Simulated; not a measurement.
WF6 on a (001) slab of MoS$_{2}$ (R3m (No. 160)), 3 planes, outer planes S (top) and S (bottom), 1 a cell of 34.4 Å², relaxed and still whole (its atoms last):

```xyz
19
Lattice="6.3059 0.0000 0.0000 -3.1529 5.4611 0.0000 0.0000 0.0000 24.1203" Properties=species:S:1:pos:R:3 pbc="T T T"
S     3.1529    1.8204    8.0000
S     1.5765    4.5509    8.0000
S     0.0000    1.8204    8.0000
S    -1.5765    4.5509    8.0000
Mo    1.5765    0.9121    9.5680
Mo    0.0016    3.6403    9.5667
Mo    4.7294    0.9103    9.5704
Mo    3.1511    3.6402    9.5670
S     3.1525    1.8224   11.1374
S     1.5759    4.5496   11.1377
S     0.0004    1.8229   11.1370
S    -1.5765    4.5496   11.1261
W     1.4783   -0.5862   15.1872
F     2.7714   -1.2192   16.3562
F     0.1740    0.0477   14.0306
F     2.8124    0.0638   14.0742
F     0.1538   -1.2355   16.3118
F     1.4526    1.0370   16.0857
F     1.5033   -2.2053   14.2809
```

These are results of DFT PBE+D3(BJ), scalar-relativistic, plane waves, PAW, not measurements. Cutoff 420 eV; k points 3×3×1 on the computed 19-atom cell (Γ-centred); Gaussian smearing, width 0.05 eV; no spin polarisation. A dipole correction removes the field between periodic images along c.

It binds with 0.40 eV a molecule against the clean slab and the free molecule (no zero-point or thermal terms); its shortest contact is F–S 3.34 Å. Take first-order desorption with no barrier to adsorption, no reaction on the face and an assumed prefactor of 10^13 s⁻¹.

Task: How long does a molecule stay at 473 K?

Result: τ = ν⁻¹·exp(E/k_BT) with k_BT = 0.0408 eV: E/k_BT = 9.8, so τ ≈ 2×10^-9 s. At about one hit a site a second (10⁻⁶ mbar) the coverage is near τ × 1 s⁻¹, so a layer needs roughly 5×10^2 mbar.

Task: Where does its peak lie in a desorption experiment heated at 2 K/s?

Result: The peak obeys E/(k_B·T_p²) = (ν/β)·exp(−E/k_BT_p). Solving gives T_p ≈ 151 K (E/k_BT_p = 30.8). An error of 0.1 eV in E moves it by about 38 K, and larger molecules have larger prefactors, which lowers it.

Task: Is this physisorption or chemisorption?

Result: The tightest contact, W–S 4.08 Å, is 1.53 times the sum of covalent radii, and deformation and lateral interaction add up to -0.09 eV; under 0.01 e cross the plane between them. This is physisorption.

Wall times, where recorded: PBE+D3(BJ) single point (3 runs, 7 to 19 atoms), 3.7 to 17 s each on 4 threads; PBE+D3(BJ) cell relaxation (3 atoms), 31 s on one thread; PBE+D3(BJ) relaxation (4 runs, 7 to 19 atoms), 11 s to 5.5 min each on 4 threads. They ran on various Arm Neoverse and Intel Xeon processors. Launch command of the longest: `dft run input.yaml --threads 4 --pin off --max-ram 10240MiB --backend cpu --events-out ev --progress --plain --runs-dir out`. This isn't a like-for-like benchmark. The hosts were shared, and the program was a development build.
